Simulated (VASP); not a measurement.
# TePd (P6_3/mmc) in VASP: settings compared, part 2 of 2

VASP 6.6.1.

## Step 3: Band structure, LDA

Contents of INCAR:

```
SYSTEM = TePd
ALGO = Fast
EDIFF = 1E-6
ENCUT = 520
ISIF = 2
ISMEAR = 1
LASPH = .TRUE.
LCHARG = .FALSE.
LMAXMIX = 4
LREAL = .FALSE.
LWAVE = .FALSE.
NELM = 80
PREC = Accurate
SIGMA = 0.1
```

Contents of KPOINTS:

```
k-points
0
G
  12 12 7
  0 0 0
```

Contents of POSCAR:

```
TePd                                    
1.0
    4.1588737265      0.0000000000      0.0000000000
   -2.0794368633      3.6016902984      0.0000000000
    0.0000000000      0.0000000000      5.6116686931
  Te              Pd            
     2     2
Direct
     0.3333333332999970    0.6666666667000030    0.2500000000000000
     0.6666666667000030    0.3333333332999970    0.7500000000000000
     0.0000000000000000    0.0000000000000000    0.0000000000000000
     0.0000000000000000    0.0000000000000000    0.5000000000000000
```

KPOINTS_OPT is that of step 2.

Potentials or basis: VASP PAW LDA potentials, release 64 (Te, Pd).

The run is started by

```console
> cat potpaw_LDA.64/Te/POTCAR potpaw_LDA.64/Pd/POTCAR > POTCAR
> mpirun -np 1 vasp_std > vasp.out
```

OUTCAR:

```text
SYSTEM = TePd
   EDIFF = 1E-6
   ENCUT = 520
   ISIF = 2
   ISMEAR = 1
   LASPH = .TRUE.
   LREAL = .FALSE.
   NELM = 80
   PREC = Accurate

 ion  position               nearest neighbor table
   1  0.333  0.667  0.250-   3 2.78   4 2.78   3 2.78   4 2.78   3 2.78   4 2.78
   2  0.667  0.333  0.750-   3 2.78   4 2.78   3 2.78   4 2.78   3 2.78   4 2.78
   3  0.000  0.000  0.000-   1 2.78   2 2.78   2 2.78   1 2.78   2 2.78   1 2.78   4 2.81   4 2.81

   4  0.000  0.000  0.500-   1 2.78   2 2.78   2 2.78   1 2.78   2 2.78   1 2.78   3 2.81   3 2.81

  LATTYP: Found a hexagonal cell.
 ALAT       =     4.1588737265
 C/A-ratio  =     1.3493241349
[... 756 lines left out ...]
  -------------------------------------------------------------------------------------
  Total       -1.2993399     -1.2993399     -1.3512582      0.0000000      0.0000000      0.0000000
  in kB      -24.7661928    -24.7661928    -25.7557851      0.0000000      0.0000000      0.0000000
  external PRESSURE =     -25.0960569 kB  Pullay stress =       0.0000000 kB

 VOLUME and BASIS-vectors are now :
 -----------------------------------------------------------------------------
  energy-cutoff  :      520.00
  volume of cell :       84.06
      direct lattice vectors                 reciprocal lattice vectors
     4.158873727  0.000000000  0.000000000     0.240449714  0.138823707  0.000000000
    -2.079436863  3.601690298  0.000000000     0.000000000  0.277647415  0.000000000
     0.000000000  0.000000000  5.611668693     0.000000000  0.000000000  0.178200114

 POSITION                                       TOTAL-FORCE (eV/Angst)
 -----------------------------------------------------------------------------------
     -0.00000      2.40113      1.40292        -0.000000      0.000000      0.000000
      2.07944      1.20056      4.20875         0.000000     -0.000000      0.000000
      0.00000      0.00000      0.00000        -0.000000      0.000000      0.000000
      0.00000      0.00000      2.80583        -0.000000      0.000000      0.000000
 -----------------------------------------------------------------------------------
    total drift:                               -0.000000      0.000000      0.000000

  FREE ENERGIE OF THE ION-ELECTRON SYSTEM (eV)
  ---------------------------------------------------
  free  energy   TOTEN  =       -22.1361688786 eV

  energy  without entropy=      -22.1363030374  energy(sigma->0) =      -22.13621360
```

OSZICAR:

```text
N       E                     dE             d eps       ncg     rms          rms(c)
DAV:   1     0.179835105970E+03    0.17984E+03   -0.14069E+04  3040   0.141E+03
DAV:   2    -0.131507486479E+02   -0.19299E+03   -0.18272E+03  3408   0.277E+02
DAV:   3    -0.222567642386E+02   -0.91060E+01   -0.87296E+01  3600   0.587E+01
[... 32 lines left out ...]
       N       E                     dE             ncg
DAV:   1     0.501100309598E+05   -0.97978E+04      640
DAV:   2     0.470547187715E+05   -0.30553E+04      724
DAV:   3     0.469263463984E+05   -0.12837E+03      728
DAV:   4     0.469238438258E+05   -0.25026E+01      740
DAV:   5     0.469237909695E+05   -0.52856E-01      704
DAV:   6     0.469237887449E+05   -0.22246E-02      776
DAV:   7     0.469237886439E+05   -0.10099E-03      704
DAV:   8     0.469237886398E+05   -0.41143E-05      560
DAV:   9     0.469237886397E+05   -0.18298E-06      352
```

Run time: 3.5 min. Hardware: 1 thread of Intel Xeon Platinum 8488C (Sapphire Rapids), shared host; peak memory 0.31 GiB.

What came out:

| Quantity | Value |
| --- | --- |
| Free energy | -22.1362 eV |
| Pressure | -2.5 GPa |
| Band gap along the path | none (metal or under the smearing width) |

Levels at the corners of the path, in eV from the Fermi level:
```csv
point,band 14,band 15,band 16,band 17,band 18,band 19
Γ,-1.17,-0.21,0.48,1.74,1.74,2.22
M,-2.22,-2.16,-1.64,0.86,2.23,3.85
M,-2.22,-2.16,-1.64,0.86,2.23,3.85
K,-2.23,-1.20,-1.20,-0.52,-0.52,3.06
K,-2.23,-1.20,-1.20,-0.52,-0.52,3.06
Γ,-1.17,-0.21,0.48,1.74,1.74,2.22
Γ,-1.17,-0.21,0.48,1.74,1.74,2.22
A,-1.91,0.82,0.82,0.82,0.82,4.43
A,-1.91,0.82,0.82,0.82,0.82,4.43
L,-2.70,-0.49,-0.49,0.41,0.41,3.37
L,-2.70,-0.49,-0.49,0.41,0.41,3.37
H,-2.39,-2.01,-2.01,2.10,2.10,5.31
H,-2.39,-2.01,-2.01,2.10,2.10,5.31
A,-1.91,0.82,0.82,0.82,0.82,4.43
L,-2.70,-0.49,-0.49,0.41,0.41,3.37
M,-2.22,-2.16,-1.64,0.86,2.23,3.85
K,-2.23,-1.20,-1.20,-0.52,-0.52,3.06
H,-2.39,-2.01,-2.01,2.10,2.10,5.31
```

Caveat: spin-orbit coupling is left out, which moves the levels of the heavy elements.

## Step 4: Band structure, r2SCAN

Contents of INCAR:

```
SYSTEM = TePd
ALGO = Normal
EDIFF = 1E-6
ENCUT = 520
ISIF = 2
ISMEAR = 1
LASPH = .TRUE.
LCHARG = .FALSE.
LMAXMIX = 4
LMIXTAU = .TRUE.
LREAL = .FALSE.
LWAVE = .FALSE.
METAGGA = R2SCAN
NELM = 80
PREC = Accurate
SIGMA = 0.1
```

KPOINTS is that of step 3.

POSCAR is that of step 3.

KPOINTS_OPT is that of step 3.

Potentials or basis: VASP PAW PBE potentials, release 64 (Te, Pd).

The run is started by

```console
> cat potpaw_PBE.64/Te/POTCAR potpaw_PBE.64/Pd/POTCAR > POTCAR
> mpirun -np 1 vasp_std > vasp.out
```

Wall time 13 min (1 thread of Intel Xeon Platinum 8488C (Sapphire Rapids), shared host); peak memory 0.34 GiB.

It converged, with:

- Free energy: -98.1273 eV
- Pressure: 4.0 GPa
- Band gap along the path: none (metal or under the smearing width)

Stress tensor (GPa, compression positive):
```
3.54 0.00 0.00
0.00 3.54 0.00
0.00 0.00 4.81
```

Levels at the corners of the path, in eV from the Fermi level:
| point | band 12 | band 13 | band 14 | band 15 | band 16 | band 17 | band 18 | band 19 | band 20 |
| --- | --- | --- | --- | --- | --- | --- | --- | --- | --- |
| Γ | -2.34 | -1.32 | -1.32 | -0.34 | 0.41 | 1.75 | 1.75 | 2.59 | 3.89 |
| M | -3.03 | -2.49 | -2.37 | -2.33 | -1.63 | 0.83 | 2.26 | 4.09 | 4.38 |
| M | -3.03 | -2.49 | -2.37 | -2.33 | -1.63 | 0.83 | 2.26 | 4.09 | 4.38 |
| K | -2.41 | -2.41 | -2.37 | -1.28 | -1.28 | -0.49 | -0.49 | 3.26 | 6.14 |
| K | -2.41 | -2.41 | -2.37 | -1.28 | -1.28 | -0.49 | -0.49 | 3.26 | 6.14 |
| Γ | -2.34 | -1.32 | -1.32 | -0.34 | 0.41 | 1.75 | 1.75 | 2.59 | 3.89 |
| Γ | -2.34 | -1.32 | -1.32 | -0.34 | 0.41 | 1.75 | 1.75 | 2.59 | 3.89 |
| A | -3.36 | -1.93 | -1.93 | 0.79 | 0.79 | 0.79 | 0.79 | 4.83 | 4.83 |
| A | -3.36 | -1.93 | -1.93 | 0.79 | 0.79 | 0.79 | 0.79 | 4.83 | 4.83 |
| L | -3.07 | -2.87 | -2.87 | -0.55 | -0.55 | 0.45 | 0.45 | 3.67 | 3.67 |
| L | -3.07 | -2.87 | -2.87 | -0.55 | -0.55 | 0.45 | 0.45 | 3.67 | 3.67 |
| H | -3.23 | -2.47 | -2.47 | -2.19 | -2.19 | 2.13 | 2.13 | 5.78 | 5.78 |
| H | -3.23 | -2.47 | -2.47 | -2.19 | -2.19 | 2.13 | 2.13 | 5.78 | 5.78 |
| A | -3.36 | -1.93 | -1.93 | 0.79 | 0.79 | 0.79 | 0.79 | 4.83 | 4.83 |
| L | -3.07 | -2.87 | -2.87 | -0.55 | -0.55 | 0.45 | 0.45 | 3.67 | 3.67 |
| M | -3.03 | -2.49 | -2.37 | -2.33 | -1.63 | 0.83 | 2.26 | 4.09 | 4.38 |
| K | -2.41 | -2.41 | -2.37 | -1.28 | -1.28 | -0.49 | -0.49 | 3.26 | 6.14 |
| H | -3.23 | -2.47 | -2.47 | -2.19 | -2.19 | 2.13 | 2.13 | 5.78 | 5.78 |

Caveat: the PAW data sets were made with another functional, which shifts forces and pressure a little; spin-orbit coupling is left out, which moves the levels of the heavy elements.

## Step 5: Band structure, PBE, spin-orbit coupling, no magnetisation

Contents of INCAR:

```
SYSTEM = TePd
ALGO = Fast
EDIFF = 1E-6
ENCUT = 520
GGA = PE
GGA_COMPAT = .FALSE.
ISIF = 2
ISMEAR = 1
LASPH = .TRUE.
LCHARG = .FALSE.
LMAXMIX = 4
LORBIT = 11
LREAL = .FALSE.
LSORBIT = .TRUE.
LWAVE = .FALSE.
MAGMOM = 0 0 0 0 0 0 0 0 0 0 0 0
NELM = 80
PREC = Accurate
SIGMA = 0.1
```

Contents of KPOINTS:

```
k-points
0
G
  6 6 4
  0 0 0
```

POSCAR is that of step 4.

KPOINTS_OPT is that of step 4.

The run is started by

```console
> cat potpaw_PBE.64/Te/POTCAR potpaw_PBE.64/Pd/POTCAR > POTCAR
> mpirun -np 1 vasp_ncl > vasp.out
```

It took 13 min on 1 thread of Intel Xeon Platinum 8488C (Sapphire Rapids), shared host; peak memory 0.44 GiB.

It converged, with:

```yaml
Free_energy: -18.3239 eV
Pressure: 5.4 GPa
Valence_electrons_inside_the_program's_atomic_spheres: Te 3.32; Pd 9.52
```

Stress tensor (GPa, compression positive):
```
5.17 0.00 0.00
0.00 5.17 0.00
0.00 0.00 5.80
```

## Step 6: Density of states, PBE

POSCAR is that of step 5.

Contents of INCAR.step1:

```
SYSTEM = TePd
ALGO = Fast
EDIFF = 1E-6
ENCUT = 520
GGA = PE
ISIF = 2
ISMEAR = 1
LASPH = .TRUE.
LCHARG = .TRUE.
LMAXMIX = 4
LREAL = .FALSE.
LWAVE = .FALSE.
NELM = 80
PREC = Accurate
SIGMA = 0.1
```

Contents of KPOINTS.step1:

```
k-points
0
G
  12 12 7
  0 0 0
```

Contents of INCAR.step2:

```
SYSTEM = TePd
ALGO = Fast
EDIFF = 1E-6
ENCUT = 520
GGA = PE
ICHARG = 11
ISIF = 2
ISMEAR = -5
LASPH = .TRUE.
LCHARG = .FALSE.
LMAXMIX = 4
LORBIT = 10
LREAL = .FALSE.
LWAVE = .FALSE.
NEDOS = 1001
NELM = 80
PREC = Accurate
SIGMA = 0.1
```

Contents of KPOINTS.step2:

```
k-points
0
G
  18 18 11
  0 0 0
```

Potentials or basis: VASP PAW PBE potentials, release 64 (Te, Pd).

The run is started by

```console
> cat potpaw_PBE.64/Te/POTCAR potpaw_PBE.64/Pd/POTCAR > POTCAR
> cp INCAR.step1 INCAR
> cp KPOINTS.step1 KPOINTS
> mpirun -np 1 vasp_std > vasp.out
> cp INCAR.step2 INCAR
> cp KPOINTS.step2 KPOINTS
> mpirun -np 1 vasp_std > vasp.out
```

It took 3.6 min on 1 thread of Intel Xeon Platinum 8488C (Sapphire Rapids), shared host; peak memory 0.46 GiB.

The run converged. Its results:

| Property | Result |
| --- | --- |
| Valence electrons inside the program's atomic spheres | Te 3.32; Pd 9.52 |

Levels at points of the mesh, in eV from the Fermi level:
```
           k point  band 14  band 15  band 16  band 17  band 18  band 19
(0.00, 0.00, 0.00)    -1.17    -0.25     0.47     1.72     1.72     2.25
(0.50, 0.00, 0.00)    -2.24    -2.18    -1.63     0.84     2.22     3.85
```

States per cell in windows of 1 eV (zero at the Fermi level; states under -8 eV left out):
```tsv
from (eV)	total	Pd3_d	Pd4_d	Te1_p	Te2_p	Pd3_s	Pd4_s
-8.0	0.00	0.00	0.00	0.00	0.00	0.00	0.00
-7.0	1.72	0.15	0.15	0.22	0.22	0.12	0.12
-6.0	3.61	0.71	0.71	0.40	0.40	0.09	0.09
-5.0	5.20	1.46	1.46	0.42	0.42	0.05	0.05
-4.0	6.07	2.19	2.19	0.24	0.24	0.02	0.02
-3.0	6.33	2.67	2.67	0.11	0.11	0.04	0.04
-2.0	2.95	0.88	0.88	0.21	0.21	0.04	0.04
-1.0	2.31	0.55	0.55	0.24	0.24	0.02	0.02
0.0	2.29	0.40	0.40	0.35	0.35	0.02	0.02
1.0	1.64	0.26	0.26	0.30	0.30	0.01	0.01
2.0	0.09	0.00	0.00	0.01	0.01	0.01	0.01
3.0	1.46	0.07	0.07	0.07	0.07	0.15	0.15
4.0	2.22	0.11	0.11	0.13	0.13	0.24	0.24
5.0	0.24	0.01	0.01	0.02	0.02	0.03	0.03
```

Caveat: tetrahedron occupations give inexact forces and stress in metals. The run has no spin-orbit coupling, so splittings on Te are missing.

## Step 7: Summary

| task | level | potentials or basis | spin | k mesh | further INCAR settings | k mesh for the DOS | occupations for the DOS | pressure (GPa) |
| --- | --- | --- | --- | --- | --- | --- | --- | --- |
| band structure | PBE | VASP PAW PBE potentials, release 64 (Te, Pd) | off | 12 × 12 × 7 | ALGO = Fast; EDIFF = 1e-06 | - | - | 5.3 |
| band structure | LDA | VASP PAW LDA potentials, release 64 (Te, Pd) | off | 12 × 12 × 7 | ALGO = Fast; EDIFF = 1e-06 | - | - | -2.5 |
| band structure | r2SCAN | VASP PAW PBE potentials, release 64 (Te, Pd) | off | 12 × 12 × 7 | ALGO = Normal; EDIFF = 1e-06 | - | - | 4.0 |
| band structure | PBE | VASP PAW PBE potentials, release 64 (Te, Pd) | SOC, no magnetisation | 6 × 6 × 4 | ALGO = Fast; EDIFF = 1e-06 | - | - | 5.4 |
| density of states | PBE | VASP PAW PBE potentials, release 64 (Te, Pd) | off | 12 × 12 × 7 | ALGO = Fast; EDIFF = 1e-06 | 18 × 18 × 11 | tetrahedron | - |

Alike in all rows: cell as given; cutoff (eV) 520; smearing methfessel-paxton 0.1 eV.

Caveats: spin-orbit coupling is left out, which moves the levels of the heavy elements (some runs); the PAW data sets were made with another functional, which shifts forces and pressure a little (some runs); tetrahedron occupations give inexact forces and stress in metals (some runs).

Absolute energies hang on the potentials; compare differences alone.
